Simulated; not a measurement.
**LaI (P6_3/mmc): zero-pressure volume and bulk modulus with RPBE + D4**

The task here is to estimate one member of a computed series from the others.

Computed with an electronic-structure code (DFT RPBE + D4, scalar-relativistic, plane waves, PAW, unless a step's input says otherwise).

1 further run of the same task is left out (set aside as unsound or not needed).

**The structure to begin with**

Symmetry: P6_3/mmc, No. 194, hexagonal system. Conventional cell: a = 3.938 Å, b = 3.938 Å, c = 9.667 Å, α = 90.00°, β = 90.00°, γ = 120.00°. La (site symmetry -3m) has 6 I at 3.32 Å as nearest neighbours. I (site symmetry -6m2) has 6 La at 3.32 Å as nearest neighbours.

Structure file:

```cif
data_structure
_symmetry_space_group_name_H-M 'P6_3/mmc'
_symmetry_Int_Tables_number 194
_cell_length_a 3.9383
_cell_length_b 3.9383
_cell_length_c 9.6672
_cell_angle_alpha 90.000
_cell_angle_beta 90.000
_cell_angle_gamma 120.000
_cell_volume 129.85
loop_
_atom_site_label
_atom_site_type_symbol
_atom_site_symmetry_multiplicity
_atom_site_Wyckoff_symbol
_atom_site_fract_x
_atom_site_fract_y
_atom_site_fract_z
_atom_site_occupancy
La1 La 2 a 0.00000 0.00000 0.00000 1
I1 I 2 c 0.33333 0.66667 0.25000 1
```

At PBE, an earlier run found 1.10 GPa for this cell of 32.463 Å³/atom (8×8×4 mesh), a metal on this mesh.

The first run:

input.yaml

```yaml
crystal:
  lattice:
    - [3.9383017191, 0.0, 0.0]
    - [-1.9691508596, 3.4106693365, 0.0]
    - [0.0, 0.0, 9.6671703696]
  atoms:
    - { symbol: La, position: [0.0, 0.0, 0.0] }
    - { symbol: La, position: [0.0, 0.0, 0.5] }
    - { symbol: I, position: [0.3333333333, 0.6666666667, 0.25] }
    - { symbol: I, position: [0.6666666667, 0.3333333333, 0.75] }
basis:
  ecutwfc: 420
  ecutrho_ratio: 4
kpoints:
  mp_grid: { grid: [8, 8, 4] }
hamiltonian:
  xc: rpbe
  dispersion: d4
scf:
  occupations: { method: gaussian, width: 0.05 }
output:
  forces: true
  stress: true
  eigenvalues: true
relax:
  f_tol: 0.02
  max_steps: 40
  cell: { stress_tol: 0.2, fix: [volume] }
```

The run is started by

```sh
$ dft run input.yaml --threads 4 --pin off --max-ram 6144MiB --backend cpu --events-out ev --progress --plain --runs-dir out
```

Steps of the session up to this table: At the given cell; Stepping to 32.278 Å³/atom; Stepping to 31.831 Å³/atom; Volume × 0.98 of the new zero; Volume × 1.02 of the new zero; Volume × 0.96 of the new zero; Volume × 1.04 of the new zero.

One of the session's tables, all rows but one given; the rest of the session is left out.

It belongs to the step «Energy and pressure against volume». 

```
volume (Å³/atom)  energy (meV/atom)  pressure (GPa)
          30.558               7.87            2.04
          31.195               1.92            0.97
          31.831               0.00            0.00
          32.468                  ?               ?
          33.105               6.61           -1.62
```

**Question.** Estimate the row for volume (Å³/atom) = 32.468.

Worked estimate for «energy (meV/atom)». A straight line through the neighbours (31.831, 0.00) and (33.105, 6.61) gives 0.00 + (6.61 − 0.00) × (32.468 − 31.831) / (33.105 − 31.831) = 3.31; a parabola fitted to 3 rows on both sides gives 1.56.

**Answer.** energy (meV/atom): 1.69; pressure (GPa): -0.86. In «energy (meV/atom)» the line misses by +1.62 and the parabola by -0.13.

Timing: 8 of the runs behind this (inputs of 4 atoms) took 3.4 to 7.1 s of wall time each (median 4.5 s), on 4 threads of Intel Xeon Platinum 8559C (Emerald Rapids). Of these: PBE fixed-volume relaxation, 7.1 s. The hosts were shared, and the program was a development build.
